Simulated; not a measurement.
System: Nb$_{3}$Pb (parent space group No. 223, strained and rattled), 8 atoms in the cell.

```
CELL_PARAMETERS angstrom
5.37341 0.03295 -0.03624
0.03295 5.29482 -0.09243
-0.03624 -0.09243 5.21939
ATOMIC_POSITIONS crystal
Nb 0.45014 0.81507 0.98679
Nb 0.73022 0.57491 0.48685
Nb 0.96166 0.81092 0.97780
Nb 0.70296 0.04701 0.49053
Nb 0.20383 0.32740 0.24494
Nb 0.19691 0.31373 0.74948
Pb 0.20676 0.80041 0.50071
Pb 0.69798 0.30183 0.98020
```

Code and potentials: built-in PAW hard set, 700 eV. Settings: k-mesh 2×2×2 Γ-centred; Fermi–Dirac smearing of 0.15 eV; no spin polarisation; no spin–orbit coupling.

Plain PBE gives:

```yaml
Pressure: 10.39 GPa
```

| atom | Fx (eV/Å) | Fy (eV/Å) | Fz (eV/Å) |
| --- | --- | --- | --- |
| Nb1 | 0.515 | -0.044 | 1.028 |
| Nb2 | -0.102 | -0.768 | -0.003 |
| Nb3 | -0.522 | -0.389 | 0.613 |
| Nb4 | -0.806 | 0.676 | -0.465 |
| Nb5 | 0.447 | -0.642 | -0.392 |
| Nb6 | -0.353 | -0.817 | -0.356 |
| Pb7 | 0.641 | 1.304 | -1.059 |
| Pb8 | 0.180 | 0.679 | 0.635 |

What changes under r²SCAN?

The pressure decreases by 1.58 GPa to 8.81 GPa; the forces move by 46 meV/Å (rms):

```csv
atom,Fx (eV/Å),Fy (eV/Å),Fz (eV/Å)
Nb1,0.514,-0.062,1.080
Nb2,-0.053,-0.790,0.031
Nb3,-0.514,-0.395,0.586
Nb4,-0.842,0.698,-0.470
Nb5,0.477,-0.656,-0.413
Nb6,-0.411,-0.820,-0.383
Pb7,0.640,1.326,-1.082
Pb8,0.188,0.699,0.651
```

The stress includes the program's correction for the finite plane-wave basis.

The k-mesh is coarse, so these values belong to this mesh and can lie far from the converged ones. Spin–orbit coupling is left out, which matters for 6p elements such as Tl, Pb and Bi. Potentials made with PBE were used with another functional (at least in: built-in PAW hard set, 700 eV (r²SCAN)).
